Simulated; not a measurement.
Input for the program (plane-wave DFT, PAW):

```yaml
crystal:
  lattice:
    - [3.9972652775, 0.08224318, -0.0215065916]
    - [0.08309418, 4.0646349089, 0.0075200233]
    - [-0.1444568127, 0.0082354968, 5.5281008441]
  atoms:
    - { symbol: Ag, position: [0.7980123173, 0.749817075, 0.7530540907] }
    - { symbol: Ag, position: [0.2045418584, 0.2426950359, 0.2483386439] }
    - { symbol: Br, position: [0.2611541332, 0.2580486985, 0.7434178484] }
    - { symbol: Br, position: [0.7362941228, 0.7494391906, 0.255189417] }
basis:
  ecutwfc: 420
kpoints:
  mp_grid: { grid: [10, 10, 6] }
hamiltonian:
  xc: pbe
scf:
  occupations: { method: gaussian, width: 0.05 }
output:
  forces: true
  stress: true
  eigenvalues: true
```

It can be run as
```bash
dft run input.yaml --threads 1 --pin off --backend cpu --events-out ev --progress --plain --runs-dir out  # memory cap (--max-ram) not shown
```

Method: DFT PBE, scalar-relativistic, plane waves, PAW.

Part of what the program printed, abridged:

```
Pseudopotentials: kind: paw
Pseudopotential: Ag, paw, valence charge 19, recommended cutoff 420 eV (normal)
Pseudopotential: Br, paw, valence charge 7, recommended cutoff 420 eV (normal)
Functional definition: PBE
Crystal: 4 atoms, lattice volume = 89.767 Å³
Basis set: ecut = 420 eV, 1769 PW (Γ), exchange–correlation on 54×60×80 points (8 copies of the dense FFT grid, shifted against one another)
Bands: 32, of which v1, the nominal top of the filled ones, is band 26 counted from 1 (25 counted from 0)
Symmetry: 1 space group operations
Space group: P1 (ITA 1), of the structure as read, at distance tolerance 4.5e-5 Å
k-points: 304 of 600 (time reversal used)
Initial density: superposition of atomic densities (neutral atoms: chi_scale 0, normalization atom), corrected by the library's trained network
Initial wavefunctions: pseudopotential atomic-orbital guess
Functional: x = pbe(κ = 0.804, μ = 0.21951497), c = pbe(β = 0.06672455)
SCF iter   1: F=—  HF=-20748.521632 eV  |F-HF|=—  |Δ(HF+E_count)|=         —  Δρ=6.32e-4  dr2=2.14e-4  ethr=1.77e-3  ⟨swp⟩=6.4  Hψ=40212  notcnv=0
SCF iter   2: F=—  HF=-20748.524011 eV  |F-HF|=—  |Δ(HF+E_count)|=   2.38e-3  Δρ=4.17e-4  dr2=1.19e-4  ethr=4.11e-7  ⟨swp⟩=3.5  Hψ=27208  notcnv=0  defer=22
SCF iter   3: F=—  HF=-20748.524064 eV  |F-HF|=—  |Δ(HF+E_count)|=   5.26e-5  Δρ=1.74e-4  dr2=2.12e-5  ethr=2.29e-7  ⟨swp⟩=2.0  Hψ=16132  notcnv=0  defer=14
automatic band count: iteration 3 solves 31 bands in place of 32: the levels show a gap, and the empty bands left out lie too high to hold charge; the band table lists the bands solved (type scf.n_extra_bands for more)
SCF iter   4: F=—  HF=-20748.524097 eV  |F-HF|=—  |Δ(HF+E_count)|=   3.35e-5  Δρ=5.64e-5  dr2=2.11e-6  ethr=4.08e-8  ⟨swp⟩=2.5  Hψ=14339  notcnv=0  defer=14
SCF iter   5: F=—  HF=-20748.524098 eV  |F-HF|=—  |Δ(HF+E_count)|=   3.82e-7  Δρ=2.94e-5  dr2=6.11e-7  ethr=4.05e-9  ⟨swp⟩=2.1  Hψ=10792  notcnv=0  defer=14
SCF iter   6: F=-20748.524098 eV  HF=-20748.524098 eV  |F-HF|=5.07e-9  |Δ(HF+E_count)|=   7.10e-8  Δρ=3.27e-6  dr2=8.34e-9  ethr=1.92e-10  ⟨swp⟩=7.3  Hψ=44196  notcnv=0
SCF 1 converged in 6 iterations: F = -20748.524098 eV  dr2 = 8.34e-9
SCF converged after 6 iterations
Free energy (F): -20748.524098 eV
Harris-Foulkes:  -20748.524098 eV  (|F-HF|=5.07e-9)
Internal energy: -20748.524098 eV  (E = F + TS)
E sigma→0 (E₀):  -20748.524098 eV
Fermi energy:    9.508616 eV
--- Per-component energies (eV) ---
  E_band       = -688.706269
  E_kinetic    = 1325.859523
  E_local      = -6517.843950  (includes V_loc(G=0)·N_el)
  E_nonlocal   = 307.712400
  E_hartree    = 2862.756875
  E_xc         = -896.466999
  E_vxc        = -674.024077  (∫ρ·V_xc dr)
  E_paw        = -12303.867373  (= ΣΔE_a)
  E_vpaw       = -855.924731  (= ΣTr[D̂ρ^β])
  E_aug_tail   = 0.000635  (compensation charges beyond the density's cutoff)
  E_ewald      = -5526.675211
  E_smearing   =  0.000000  (= −TS)
--- Forces (eV/Å), atoms counted from 1 ---
  atom   1  Ag    -0.27808565     0.18169439     0.10247783
  atom   2  Ag     0.20298682    -0.05482965    -0.13408581
  atom   3  Br     0.31966827    -0.18364353     0.17866757
  atom   4  Br    -0.24456874     0.05677889    -0.14705936
--- Stress (GPa, compression-positive) ---
        5.353559      -1.223454       0.137079
       -1.223454       5.612759      -0.012097
        0.137079      -0.012097       6.579406
  P = ⅓ Tr σ = 5.8486 GPa (58.486 kbar)
--- Band table (eV; the first three rows and the last of 304) ---
  k-point 0: bands = ["-81.2001", "-81.1948", "-44.7367", "-44.7350", "-44.7304", "-44.7277", "-44.7256", "-44.7221", "-6.3383", "-5.7549", "4.4106", "5.5220", "5.6738", "5.7543", "5.9569", "6.0129", "6.0886", "6.0944", "6.2283", "6.3301", "6.4955", "6.5261", "6.5459", "7.1508", "7.2392", "7.3630", "9.7870", "10.6165", "15.8617", "18.3430", "18.8495"]
  k-point 1: bands = ["-81.2001", "-81.1948", "-44.7367", "-44.7349", "-44.7305", "-44.7277", "-44.7256", "-44.7221", "-6.2929", "-5.7846", "4.2296", "5.3773", "5.4966", "5.6860", "5.7600", "5.8156", "6.0362", "6.1604", "6.2738", "6.3314", "6.6217", "6.7116", "6.7312", "7.2005", "7.3165", "7.3905", "10.4441", "10.9460", "15.9498", "17.8312", "18.2576"]
  k-point 2: bands = ["-81.2001", "-81.1948", "-44.7367", "-44.7347", "-44.7308", "-44.7277", "-44.7256", "-44.7221", "-6.1727", "-5.8733", "4.0291", "4.6483", "5.4411", "5.6024", "5.6251", "5.6890", "6.0328", "6.2010", "6.2426", "6.2586", "6.9063", "6.9879", "7.0495", "7.2509", "7.3785", "7.4054", "11.8031", "11.8945", "16.2214", "16.6699", "17.2422"]
  k-point 303: bands = ["-81.2001", "-81.1948", "-44.7375", "-44.7346", "-44.7310", "-44.7284", "-44.7264", "-44.7230", "-5.7546", "-5.7428", "4.3639", "4.3833", "4.6687", "4.7252", "4.8464", "4.8794", "6.5036", "6.5105", "6.5290", "6.5456", "6.6192", "6.6451", "6.7493", "6.7594", "7.4305", "7.4408", "13.1726", "13.1968", "16.2449", "16.2761", "16.7083"]
```

The calculation finished and met its thresholds.

Timing: the PBE single point behind this (4 atoms in its input) took 78 s of wall time on one thread (processor not recorded). The program was a development build.
